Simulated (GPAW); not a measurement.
Runs of GPAW 26.7.0 on FeO (Wuestite). It takes space group Fm-3m (No. 225, cubic). Conventional cell: a = 4.311 Å, b = 4.311 Å, c = 4.311 Å, α = 90.00°, β = 90.00°, γ = 90.00°. Fe (site symmetry m-3m) has 6 O at 2.16 Å as nearest neighbours. O (site symmetry m-3m) is surrounded by 6 Fe at 2.16 Å. 

```csv
task,level,potentials or basis,cell,k mesh,smearing,optimizer,fmax,max steps,convergence,band path,gap on the mesh (eV),pressure (GPa),moment (μB),relaxed volume (Å³/atom)
single point,PBE,"GPAW PAW data sets (gpaw-data 1.2.1), pw",as given,11 × 11 × 11,gaussian 0.012 eV,-,-,-,-,-,none,0.8,4.00,-
relaxation of cell and atoms,PBE,"GPAW PAW data sets (gpaw-data 1.2.1), pw",relaxed,8 × 8 × 8,fermi-dirac 0.05 eV,BFGS,0.02 eV/Å,60,density=1e-05 forces=0.0001,-,none,0.0,4.00,10.06
relaxation of cell and atoms,PBE+D3(BJ),"GPAW PAW data sets (gpaw-data 1.2.1), pw",relaxed,8 × 8 × 8,fermi-dirac 0.05 eV,BFGS,0.02 eV/Å,60,density=1e-05 forces=0.0001,-,none,0.0,4.00,9.89
relaxation of cell and atoms,revPBE+D4,"the program's PAW data sets (release 1.2.1) made for this functional, pw",relaxed,11 × 11 × 11,fermi-dirac 0.05 eV,FIRE,0.01 eV/Å,60,density=1e-05 forces=0.0001,-,none,0.0,4.00,9.85
band structure,LDA,"PAW data sets generated in the run's folder for this functional, pw",as given,9 × 9 × 9,fermi-dirac 0.05 eV,-,-,-,-,"GXWKGLUWLK,UX",-,(b),4.00,-
relaxation of cell and atoms,LDA,"the program's PAW data sets (release 1.2.1) made for this functional, pw",relaxed,8 × 8 × 8,fermi-dirac 0.05 eV,BFGS,0.02 eV/Å,60,density=1e-05 forces=0.0001,-,none,0.1,3.84,(a)
relaxation of cell and atoms,revPBE,"the program's PAW data sets (release 1.2.1) made for this functional, pw",relaxed,11 × 11 × 11,fermi-dirac 0.05 eV,FIRE,0.05 eV/Å,40,density=1e-05 forces=0.0001,-,none,0.4,4.00,10.27
band structure,revPBE,"the program's PAW data sets (release 1.2.1) made for this functional, pw",as given,11 × 11 × 11,fermi-dirac 0.05 eV,-,-,-,-,"GXWKGLUWLK,UX",-,5.2,4.00,-
```

Alike in all rows: spin collinear, ferromagnetic start; cutoff (eV) 800.

**Question.** Fill in the values left out.

**Answer.** (a) 9.16; (b) -15.4.

Caveats: a cell with one magnetic atom can't hold antiferromagnetic order, which such compounds often take; semilocal functionals often make such compounds metallic where correlation or magnetic order opens a gap, which also shifts bond lengths; each step starts from the last one's moments, so a moment once lost doesn't come back (some runs); the real-space grid changes only in steps as the cell moves (some runs); pairwise dispersion overbinds metals, which lowers pressure and volume (some runs); so large a pressure means that the cell lies far from this level's equilibrium, or that cutoff or potentials fall short (some runs).

A k mesh can miss the band edges.

A gap of «none» marks a metal or a gap under the smearing width.

Not every run made on this cell is shown here.

Run times: 8 timed runs behind this (inputs of 2 atoms) took 32 s to 2.8 min of wall time each (median 57 s), on one thread of Arm Neoverse V1 or Intel Xeon Platinum 8488C (Sapphire Rapids). For example: PBE single point, 32 s; revPBE band structure, 47 s; PBE+D3(BJ) cell relaxation, 48 s; LDA cell relaxation, 66 s; revPBE cell relaxation, 90 s; revPBE+D4 cell relaxation, 2.8 min. Each time covers all that its run computed. The hosts were shared with other jobs.
